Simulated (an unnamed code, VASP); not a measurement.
**Sn32HO64 (interstitial H+ in rutile SnO2) in two plane-wave programs**

Aim: how closely do two programs agree when they are given the same cell, functional and k mesh? Of the first pair: The structure shown is the start of the unnamed-code relaxation below; VASP solves that cell, so the two are compared at the walk's first step.

Method: plane waves, with VASP 6.6.1 beside it; LDA, in the unnamed code.

## (1) Starting point

The cell holds 97 atoms: 32 Sn, 64 O and 1 H. Cell: a = 11.398 Å, b = 11.398 Å, c = 13.357 Å, α = 54.1°, β = 54.1°, γ = 71.7°. It derives from SnO2 (SnO2 (P4_2/mnm)). Nearest the centre at fractional (0.279, 0.471, 0.699): H97 at 0.02 Å, O44 at 1.01 Å, Sn29 at 2.26 Å, Sn6 at 2.27 Å, Sn15 at 2.29 Å, O89 at 2.29 Å, O42 at 2.32 Å, O63 at 2.49 Å. The cell carries charge +1.

## (2) the unnamed code: relaxation, LDA

The unnamed code runs on its default PAW (the set named soft_2) files.

The two programs are compared at the cell with which this relaxation starts, whose forces are those of its first step.

Contents of input.yaml:

```yaml
relax:
  f_tol: 0.01
  max_steps: 80
  random_displacement: { amplitude: 0.02, seed: 219 }
crystal:
  lattice:
    - [0.0, 9.44455817, 6.38094445]
    - [9.44455817, 0.0, 6.38094445]
    - [9.44455817, 9.44455817, 0.0]
  atoms:
    - { symbol: Sn, position: [0.0, 0.0, 0.0] }
    - { symbol: Sn, position: [0.25, 0.25, 0.25] }
    - { symbol: Sn, position: [0.125, 0.125, 0.125] }
    - { symbol: Sn, position: [0.375, 0.375, 0.375] }
[... 1 atom line left out ...]
    - { symbol: O, position: [0.25, 0.25, 0.403034013] }
[... 1 atom line left out ...]
    - { symbol: O, position: [0.278034013, 0.471965987, 0.125] }
    - { symbol: O, position: [0.0, 0.0, 0.346965987] }
    - { symbol: O, position: [0.25, 0.25, 0.096965987] }
[... 1 atom line left out ...]
    - { symbol: O, position: [0.471965987, 0.278034013, 0.125] }
    - { symbol: Sn, position: [0.0, 0.0, 0.5] }
    - { symbol: Sn, position: [0.25, 0.25, 0.75] }
    - { symbol: Sn, position: [0.125, 0.125, 0.625] }
[... 7 atom lines left out ...]
    - { symbol: O, position: [0.221965987, 0.028034013, 0.875] }
    - { symbol: O, position: [0.471965987, 0.278034013, 0.625] }
[... 1 atom line left out ...]
    - { symbol: Sn, position: [0.25, 0.75, 0.25] }
[... 2 atom lines left out ...]
    - { symbol: O, position: [0.0, 0.5, 0.153034013] }
[... 1 atom line left out ...]
    - { symbol: O, position: [0.028034013, 0.721965987, 0.375] }
[... 1 atom line left out ...]
    - { symbol: O, position: [0.0, 0.5, 0.346965987] }
[... 4 atom lines left out ...]
    - { symbol: Sn, position: [0.25, 0.75, 0.75] }
[... 3 atom lines left out ...]
    - { symbol: O, position: [0.25, 0.75, 0.903034013] }
    - { symbol: O, position: [0.028034013, 0.721965987, 0.875] }
    - { symbol: O, position: [0.278034013, 0.971965987, 0.625] }
[... 1 atom line left out ...]
    - { symbol: O, position: [0.25, 0.75, 0.596965987] }
    - { symbol: O, position: [0.221965987, 0.528034013, 0.875] }
    - { symbol: O, position: [0.471965987, 0.778034013, 0.625] }
[... 1 atom line left out ...]
    - { symbol: Sn, position: [0.75, 0.25, 0.25] }
[... 4 atom lines left out ...]
    - { symbol: O, position: [0.528034013, 0.221965987, 0.375] }
[... 1 atom line left out ...]
    - { symbol: O, position: [0.5, 0.0, 0.346965987] }
    - { symbol: O, position: [0.75, 0.25, 0.096965987] }
    - { symbol: O, position: [0.721965987, 0.028034013, 0.375] }
[... 1 atom line left out ...]
    - { symbol: Sn, position: [0.5, 0.0, 0.5] }
    - { symbol: Sn, position: [0.75, 0.25, 0.75] }
    - { symbol: Sn, position: [0.625, 0.125, 0.625] }
    - { symbol: Sn, position: [0.875, 0.375, 0.875] }
[... 7 atom lines left out ...]
    - { symbol: O, position: [0.971965987, 0.278034013, 0.625] }
[... 2 atom lines left out ...]
    - { symbol: Sn, position: [0.625, 0.625, 0.125] }
[... 1 atom line left out ...]
    - { symbol: O, position: [0.5, 0.5, 0.153034013] }
    - { symbol: O, position: [0.75, 0.75, 0.403034013] }
[... 3 atom lines left out ...]
    - { symbol: O, position: [0.75, 0.75, 0.096965987] }
    - { symbol: O, position: [0.721965987, 0.528034013, 0.375] }
[... 1 atom line left out ...]
    - { symbol: Sn, position: [0.5, 0.5, 0.5] }
[... 1 atom line left out ...]
    - { symbol: Sn, position: [0.625, 0.625, 0.625] }
[... 1 atom line left out ...]
    - { symbol: O, position: [0.5, 0.5, 0.653034013] }
[... 3 atom lines left out ...]
    - { symbol: O, position: [0.5, 0.5, 0.846965987] }
[... 2 atom lines left out ...]
    - { symbol: O, position: [0.971965987, 0.778034013, 0.625] }
    - { symbol: H, position: [0.27855, 0.47145, 0.698875] }
total_charge: 1
basis:
  ecutwfc: 420
  xc_grid: 2
hamiltonian:
  xc: lda
kpoints:
  mp_grid: { grid: [1, 1, 1], shift: [0.25, 0.25, 0.25] }
scf:
  occupations: { method: fermi_dirac, width: 0.01 }
  max_iter: 120
output:
  forces: true
checkpoint:
  write: "../relax.run"
  compress: false
  write_wavefunctions: true
  write_every: 100000
```

Started as:

```sh
$ dft run input.yaml --threads 4 --pin off --max-ram 7536MiB --backend cpu --events-out ev --progress --plain --runs-dir out
```

Numbers of over 12 decimals in the logs are rounded to 6 here.

Output:

```text
Engine: dft, aarch64-unknown-linux-gnu
Pseudopotentials: kind: paw
Pseudopotential: Sn, paw, valence charge 14, recommended cutoff 420 eV (normal), Sn.paw
Pseudopotential: O, paw, valence charge 6, recommended cutoff 420 eV (normal), O.paw
Pseudopotential: H, paw, valence charge 1, recommended cutoff 420 eV (normal), H.paw
Functional definition: SPW92
  exchange = slater_x
  correlation = pw_c
Crystal: 97 atoms, lattice volume = 1138.356 Å³
Basis set: ecut = 420 eV, 22253 PW (Γ), exchange–correlation on 160×160×180 points (8 copies of the dense FFT grid, shifted against one another)
Bands: 513, of which v1, the nominal top of the filled ones, is band 416 counted from 1 (415 counted from 0)
Symmetry: 1 space group operations
k-points: 1
Non-local potential: Sn, projectors of the file, l = 0: 2, l = 1: 2, l = 2: 2, l = 3: 2
Non-local potential: O, projectors of the file, l = 0: 2, l = 1: 2, l = 2: 1
Non-local potential: H, projectors of the file, l = 0: 2, l = 1: 1
PAW form: soft (Blöchl's): semilocal exchange-correlation on the pseudo side does not see the compensation charge
PAW frozen core: Sn, regenerated for the run's functional, and the local potential with it (the file was generated under x = pbe(κ = 0.804, μ = 0.219515), c = pbe(β = 0.066725))
PAW frozen core: O, regenerated for the run's functional, and the local potential with it (the file was generated under x = pbe(κ = 0.804, μ = 0.219515), c = pbe(β = 0.066725))
PAW one-centre angular grid: Sn, 590 points (default); XC on 64 Gauss nodes
PAW one-centre angular grid: O, 110 points (default); XC on 64 Gauss nodes
PAW one-centre angular grid: H, 110 points (default); XC on 64 Gauss nodes
Initial density: superposition of atomic densities (neutral atoms scaled as one to the charged cell's electrons: chi_scale 0, normalization atom), corrected by the library's trained network
Initial wavefunctions: pseudopotential atomic-orbital guess
Functional: x = slater, c = lda
SCF iter   1: F=—  HF=-223711.258173 eV  |F-HF|=—  |Δ(HF+E_count)|=         —  Δρ=1.69e-2  dr2=2.86e0  ethr=1.77e-3  ⟨swp⟩=6.0  Hψ=2036  notcnv=0  defer=31
preconditioner: auto → Resta (q_TF=auto, 2.589 Å⁻¹)  ε∞=3.7  [insulator: Δε(μ)=1.438 eV  Ē_g=19.466 eV  σ=0.010 eV  W_gap=1.00  n_scr=336 (ndim 8)  ℏωp=31.7 eV  f_vac=0.023  D(μ)=0.00/eV (n_scr^D=0)  ε∞_Penn≈3.7]
SCF iter   2: F=—  HF=-223710.448959 eV  |F-HF|=—  |Δ(HF+E_count)|=   8.09e-1  Δρ=4.52e-3  dr2=8.79e-2  ethr=3.44e-4  ⟨swp⟩=2.0  Hψ=762  notcnv=0  defer=90
SCF iter   3: F=—  HF=-223710.413196 eV  |F-HF|=—  |Δ(HF+E_count)|=   3.58e-2  Δρ=2.04e-3  dr2=2.75e-2  ethr=1.06e-5  ⟨swp⟩=5.0  Hψ=848  notcnv=0  defer=90
SCF iter   4: F=—  HF=-223710.402445 eV  |F-HF|=—  |Δ(HF+E_count)|=   1.08e-2  Δρ=4.30e-4  dr2=1.50e-3  ethr=3.30e-6  ⟨swp⟩=2.0  Hψ=846  notcnv=0  defer=90
SCF iter   5: F=—  HF=-223710.403288 eV  |F-HF|=—  |Δ(HF+E_count)|=   8.43e-4  Δρ=2.23e-4  dr2=4.31e-4  ethr=1.81e-7  ⟨swp⟩=3.0  Hψ=936  notcnv=0  defer=90
SCF iter   6: F=—  HF=-223710.403204 eV  |F-HF|=—  |Δ(HF+E_count)|=   8.42e-5  Δρ=4.74e-5  dr2=1.45e-5  ethr=5.19e-8  ⟨swp⟩=3.0  Hψ=841  notcnv=0  defer=90
SCF iter   7: F=—  HF=-223710.403208 eV  |F-HF|=—  |Δ(HF+E_count)|=   4.01e-6  Δρ=2.87e-5  dr2=7.48e-6  ethr=3.00e-10  ⟨swp⟩=5.0  Hψ=1830  notcnv=0
SCF iter   8: F=-223710.403206 eV  HF=-223710.403206 eV  |F-HF|=5.41e-8  |Δ(HF+E_count)|=   1.20e-6  Δρ=3.84e-6  dr2=1.80e-7  ethr=3.00e-10  ⟨swp⟩=3.0  Hψ=1836  notcnv=0
SCF 1 converged in 8 iterations: F = -223710.403206 eV  dr2 = 1.80e-7
  greatest PAW one-centre occupation: 0.998 electrons in one spin orbital (limit 2), on the Sn atom at site 27 (counted from 0), in its partial waves of l = 2
relax step   1: F+E_penalty+E_count = -223710.40320633 eV  Δ(F+E_penalty+E_count) = +0.000e0 eV  max|allowed force component| = 3.719e0 eV/Å  Δτ_max = 0.0000 Å  (8 SCF iters, dr2 threshold 2.50e-6 eV, accepted)
Initial density: handed on by an earlier stage of this run
Initial wavefunctions: those handed on with the density
iter 1 solved again at ethr=8.30e-5 eV; its pass at ethr=3.10e-3 eV (dr2=6.90e-1 eV) is discarded
SCF iter   1: F=—  HF=-223712.287938 eV  |F-HF|=—  |Δ(HF+E_count)|=         —  Δρ=1.13e-2  dr2=6.88e-1  ethr=8.30e-5  ⟨swp⟩=2.0  Hψ=2118  notcnv=0  defer=91
preconditioner: auto → Resta (q_TF=auto, 2.589 Å⁻¹)  ε∞=3.6  [insulator: Δε(μ)=1.688 eV  Ē_g=19.516 eV  σ=0.010 eV  W_gap=1.00  n_scr=336 (ndim 8)  ℏωp=31.7 eV  f_vac=0.017  D(μ)=0.00/eV (n_scr^D=0)  ε∞_Penn≈3.6]
SCF iter   2: F=—  HF=-223712.051189 eV  |F-HF|=—  |Δ(HF+E_count)|=   2.37e-1  Δρ=5.19e-3  dr2=1.54e-1  ethr=8.27e-5  ⟨swp⟩=2.0  Hψ=844  notcnv=0  defer=91
SCF iter   3: F=—  HF=-223711.997186 eV  |F-HF|=—  |Δ(HF+E_count)|=   5.40e-2  Δρ=1.46e-3  dr2=2.22e-2  ethr=1.85e-5  ⟨swp⟩=2.0  Hψ=844  notcnv=0  defer=91
[...]
--- Relaxed structure (9 steps of the walk, 9 accepted, 0 SCFs on fresh bases) ---
  F+E_penalty+E_count = -223712.15636546 eV   max|allowed force component| = 6.191e-3 eV/Å
  atoms:
    - { symbol: Sn, position: [-0.00163153, -0.00102694, 0.00144566] }
    - { symbol: Sn, position: [0.251129, 0.248970, 0.250961] }
    - { symbol: Sn, position: [0.124820, 0.124352, 0.125390] }
    - { symbol: Sn, position: [0.375086, 0.374754, 0.374919] }
    - { symbol: O, position: [0.00110719, -0.00156801, 0.153320] }
    - { symbol: O, position: [0.251333, 0.247959, 0.404616] }
    - { symbol: O, position: [0.029300, 0.223209, 0.375071] }
    - { symbol: O, position: [0.279216, 0.470650, 0.126385] }
    - { symbol: O, position: [-0.00185566, 0.00216856, 0.346861] }
    - { symbol: O, position: [0.247653, 0.251324, 0.097935] }
    - { symbol: O, position: [0.221040, 0.027535, 0.373953] }
    - { symbol: O, position: [0.472400, 0.277453, 0.123564] }
    - { symbol: Sn, position: [-0.00195087, 0.00394556, 0.499145] }
    - { symbol: Sn, position: [0.251066, 0.240094, 0.755162] }
    - { symbol: Sn, position: [0.124862, 0.124855, 0.625973] }
    - { symbol: Sn, position: [0.378989, 0.370855, 0.879079] }
    - { symbol: O, position: [0.00120627, -0.000837463, 0.652933] }
    - { symbol: O, position: [0.253970, 0.247454, 0.902501] }
    - { symbol: O, position: [0.029785, 0.221379, 0.876451] }
    - { symbol: O, position: [0.274004, 0.476079, 0.647828] }
    - { symbol: O, position: [-0.00123773, 0.000685274, 0.847260] }
    - { symbol: O, position: [0.247420, 0.255399, 0.597883] }
    - { symbol: O, position: [0.220423, 0.022858, 0.876276] }
    - { symbol: O, position: [0.469578, 0.280276, 0.622780] }
    - { symbol: Sn, position: [-0.00050588, 0.499789, -0.00123855] }
    - { symbol: Sn, position: [0.249839, 0.749686, 0.248682] }
    - { symbol: Sn, position: [0.125673, 0.624199, 0.124233] }
    - { symbol: Sn, position: [0.375169, 0.874605, 0.374511] }
    - { symbol: O, position: [0.00517436, 0.497252, 0.149900] }
    - { symbol: O, position: [0.252599, 0.745267, 0.403346] }
    - { symbol: O, position: [0.028051, 0.721814, 0.377187] }
    - { symbol: O, position: [0.278254, 0.971325, 0.126447] }
    - { symbol: O, position: [-0.000290003, 0.500734, 0.345493] }
    - { symbol: O, position: [0.249086, 0.750135, 0.096101] }
    - { symbol: O, position: [0.221994, 0.527839, 0.373545] }
    - { symbol: O, position: [0.471577, 0.777121, 0.124250] }
    - { symbol: Sn, position: [0.000157653, 0.500008, 0.498364] }
    - { symbol: Sn, position: [0.250052, 0.750321, 0.748203] }
    - { symbol: Sn, position: [0.114243, 0.635628, 0.621115] }
    - { symbol: Sn, position: [0.375284, 0.872834, 0.874629] }
[...]
- { symbol: Sn, position: [0.500682, -0.00175088, -7.193237949712494e-5] }
    - { symbol: Sn, position: [0.749969, 0.249735, 0.249469] }
    - { symbol: Sn, position: [0.625117, 0.124735, 0.124487] }
    - { symbol: Sn, position: [0.877048, 0.374561, 0.372900] }
[...]
- { symbol: Sn, position: [0.500098, -0.000130075, 0.499338] }
    - { symbol: Sn, position: [0.751605, 0.249167, 0.749010] }
    - { symbol: Sn, position: [0.624454, 0.125404, 0.624661] }
    - { symbol: Sn, position: [0.875260, 0.374677, 0.874443] }
[...]
- { symbol: Sn, position: [0.500893, 0.498739, 0.00120011] }
    - { symbol: Sn, position: [0.750896, 0.751511, 0.248928] }
    - { symbol: Sn, position: [0.624967, 0.624995, 0.125858] }
    - { symbol: Sn, position: [0.874674, 0.875197, 0.375374] }
[...]
- { symbol: Sn, position: [0.509826, 0.498792, 0.496469] }
    - { symbol: Sn, position: [0.745906, 0.751824, 0.751278] }
    - { symbol: Sn, position: [0.625502, 0.625052, 0.624705] }
    - { symbol: Sn, position: [0.875233, 0.874608, 0.874741] }
    - { symbol: O, position: [0.502415, 0.495948, 0.654070] }
    - { symbol: O, position: [0.750691, 0.748714, 0.903416] }
    - { symbol: O, position: [0.526646, 0.720581, 0.877686] }
    - { symbol: O, position: [0.776338, 0.973533, 0.626232] }
    - { symbol: O, position: [0.498556, 0.502130, 0.847089] }
    - { symbol: O, position: [0.747654, 0.751667, 0.597361] }
    - { symbol: O, position: [0.722344, 0.528808, 0.872770] }
    - { symbol: O, position: [0.966130, 0.783723, 0.622485] }
    - { symbol: H, position: [0.263445, 0.486502, 0.723325] }
```

Elapsed: 4.2 min, on 4 threads of Arm Neoverse V2, shared host; peak memory 3.4 GiB.

## (3) VASP: single point, LDA, start cell, pair 1

The same cell, functional (in two slightly different forms), mesh and smearing now go to VASP, with its own data sets.

Lines of VASP's logs that name or quote its potential files are left out.

Contents of INCAR:

```
SYSTEM = Sn32HO64
PREC = Accurate
ENCUT = 520
EDIFF = 1E-06
NELM = 120
ISMEAR = -1
SIGMA = 0.01
LREAL = Auto
ALGO = Normal
GGA = PW92
NELECT = 832
NBANDS = 488
LORBIT = 11
LWAVE = .FALSE.
LCHARG = .FALSE.
ISIF = 2
ISYM = 0
LASPH = .TRUE.
GGA_COMPAT = .FALSE.
EFERMI = MIDGAP
NCORE = 2
```

Contents of POSCAR:

```
Sn32HO64
1.0
    0.0000000000      9.4445581666      6.3809444524
    9.4445581666      0.0000000000      6.3809444524
    9.4445581666      9.4445581666      0.0000000000
Sn O H
32 64 1
Direct
    0.9999711624      0.0010316672      0.9981826952
    0.2498129985      0.2482947697      0.2518673254
    0.1244311126      0.1231852100      0.1254453727
    0.3762681051      0.3765823602      0.3741772704
[... 1 atom line left out ...]
    0.2506151486      0.2512100944      0.7479069457
[... 1 atom line left out ...]
    0.3758847738      0.3761363472      0.8728518841
    0.0003005714      0.4988300861      0.0016712519
    0.2509623484      0.7483754530      0.2510159249
[... 1 atom line left out ...]
    0.3757292935      0.8730924223      0.3760215957
    0.0001653990      0.4987467955      0.5017559102
    0.2484236793      0.7488426419      0.7506648787
    0.1258112797      0.6266301552      0.6229341751
[... 7 atom lines left out ...]
    0.6236483378      0.1240389419      0.6271480246
    0.8741908369      0.3739483781      0.8771292045
[... 1 atom line left out ...]
    0.7497117423      0.7494874862      0.2489569973
[... 2 atom lines left out ...]
    0.4981398459      0.5010205523      0.5005015764
[... 1 atom line left out ...]
    0.6243333169      0.6243282346      0.6243152479
[... 1 atom line left out ...]
    0.0006780264      0.9984799352      0.1543890476
[... 4 atom lines left out ...]
    0.2483174681      0.2485704180      0.0986473070
[... 3 atom lines left out ...]
    0.2490572062      0.2481972400      0.9038264765
    0.0263737525      0.2225541314      0.8746898918
    0.2786379787      0.4722442827      0.6231312571
[... 1 atom line left out ...]
    0.2480682365      0.2489715080      0.5986413564
    0.2221727658      0.0270441036      0.8740708930
    0.4714251401      0.2759325646      0.6261214912
[... 1 atom line left out ...]
    0.2517412455      0.7498575065      0.4013562198
[... 4 atom lines left out ...]
    0.2219365196      0.5297652130      0.3732511960
[... 1 atom line left out ...]
    0.9988705034      0.4989967048      0.6551958797
    0.2520316008      0.7493499419      0.9024370157
    0.0272859094      0.7232335530      0.8758195455
[... 1 atom line left out ...]
    0.9996932149      0.4998743686      0.8486625111
    0.2498132559      0.7507057187      0.5952988033
    0.2216767538      0.5273073560      0.8769075121
    0.4732009700      0.7796146687      0.6229574544
[... 7 atom lines left out ...]
    0.9715669875      0.2801436424      0.1241135957
[... 2 atom lines left out ...]
    0.5301510612      0.2224624485      0.8738564917
[... 1 atom line left out ...]
    0.5002908369      0.9995903365      0.8455706397
    0.7509135965      0.2513267533      0.5948192346
[... 3 atom lines left out ...]
    0.7494416439      0.7520193187      0.4026101311
    0.5271014009      0.7238065265      0.3749086084
[... 1 atom line left out ...]
    0.4987530683      0.5017101151      0.3466504814
[... 1 atom line left out ...]
    0.7234614904      0.5288844686      0.3747661680
[... 1 atom line left out ...]
    0.4986356793      0.5014915037      0.6525236241
[... 3 atom lines left out ...]
    0.4980534074      0.5007581396      0.8478617509
[... 2 atom lines left out ...]
    0.9735082284      0.7785919636      0.6229532190
    0.2787255213      0.4730545696      0.6989891412
```

Contents of KPOINTS:

```
Points of the shifted mesh
1
Reciprocal
 0.2500000000  0.2500000000  0.2500000000 1
```

The projector-augmented-wave data sets are Sn_d, O and H (LDA family, release 64).

Started as:

```sh
$ mpirun -np 8 vasp_std
```

Output:

```text
[banner, memory and clock lines left out]
running    8 mpi-ranks, on    1 nodes
[...]
|                                                                             |
|               ----> ADVICE to this user running VASP <----                  |
|                                                                             |
|     You enforced a specific xc type in the INCAR file but a different       |
|     [... a line on the potential file left out ...]
|     I HOPE YOU KNOW WHAT YOU ARE DOING!                                     |
|                                                                             |

 LDA part: xc-table for (Slater(with rela. corr.)+PW92), standard interpolation
 POSCAR, INCAR and KPOINTS ok, starting setup
[...]
entering main loop
       N       E                     dE             d eps       ncg     rms          rms(c)
DAV:   1     0.189663433180E+05    0.18966E+05   -0.30548E+05   976   0.274E+03
DAV:   2     0.400880501724E+04   -0.14958E+05   -0.14348E+05   976   0.860E+02
DAV:   3    -0.200759843719E+03   -0.42096E+04   -0.39962E+04  1016   0.352E+02
DAV:   4    -0.756448340527E+03   -0.55569E+03   -0.54316E+03  1136   0.136E+02
DAV:   5    -0.784475394019E+03   -0.28027E+02   -0.27578E+02  1160   0.300E+01BRMIX: very serious problems
 the old and the new charge density differ
 old charge density:   833.00000 new  832.00000
    0.624E+01
DAV:   6    -0.685945585234E+03    0.98530E+02   -0.36419E+02  1504   0.739E+01    0.230E+01
DAV:   7    -0.687616133292E+03   -0.16705E+01   -0.45445E+01  1088   0.103E+01    0.137E+01
DAV:   8    -0.686533888876E+03    0.10822E+01   -0.78625E+00  1344   0.822E+00    0.392E+00
DAV:   9    -0.686098529725E+03    0.43536E+00   -0.23851E+00  1376   0.573E+00    0.611E-01
[...]
DAV:  15    -0.686118480212E+03   -0.31856E-05   -0.93909E-05  1312   0.373E-02    0.124E-02
DAV:  16    -0.686118478856E+03    0.13559E-05   -0.10748E-05  1224   0.250E-02    0.657E-03
DAV:  17    -0.686118479342E+03   -0.48545E-06   -0.87494E-06  1000   0.882E-03
   1 F= -.68611848E+03 E0= -.68611848E+03  d E =0.000000E+00
```

OUTCAR, selected parts (step 3):

```text
  FREE ENERGIE OF THE ION-ELECTRON SYSTEM (eV)
  ---------------------------------------------------
  free  energy   TOTEN  =      -686.1184793416 eV

  energy  without entropy=     -686.1184793416  energy(sigma->0) =     -686.11847934
```

The run ends at a pressure of -0.32 GPa, with forces up to 4.8 eV/Å.

## (4) Comparison

Known differences besides the potentials themselves: the cutoff is 420 eV in the unnamed code and 520 eV in VASP (PREC = Accurate, projectors in real space); VASP's log shows a relativistic correction to its local exchange, the unnamed code's none. Total energies have different zeros and are not compared.

Forces on 8 of the 97 atoms, those with the largest forces and the largest differences (eV/Å; atoms numbered as in POSCAR):

```
atom        unnamed x, y, z           VASP x, y, z
 Sn6  -2.149, 1.379, -3.719  -2.179, 1.383, -3.760
 Sn8   0.710, 1.921, -0.787   0.718, 1.952, -0.799
Sn15  2.209, -3.260, -0.646  2.218, -3.300, -0.659
Sn29   -2.850, 1.380, 3.486   -2.896, 1.389, 3.520
 O42  -0.265, -0.846, 1.034  -0.273, -0.870, 1.053
 O44   1.767, 0.894, -0.043   1.695, 0.800, -0.045
 O48   1.146, -1.014, 0.367   1.156, -1.014, 0.376
 H97  0.328, -0.158, -0.098  0.453, -0.040, -0.098
```

The forces differ by 18 meV/Å r.m.s., which is 2.8 % of the r.m.s. force of 0.622 eV/Å (both taken over all components). The cell carries a charge of +1 e against a uniform background, so its pressure also hangs on how the neutralising background is counted, and in a defect's cell a gap may be the spacing between its levels.

(Continued in part 2 of 2.)

[Lines on the potential files, build, host, timing and source positions are cut from VASP's logs without a mark.]

[Logs are printed without paths, hosts, clocks, repeated set-up lines and the standing remarks that a program may print on its own settings, such as how far it seeks lower states.]

[Hosts, paths, dates, database ids (printed as entryN), source tags and the programs' standing remarks are cut or masked in the printed files.]

[VASP runs that did not converge can be left out without a line of their own.]
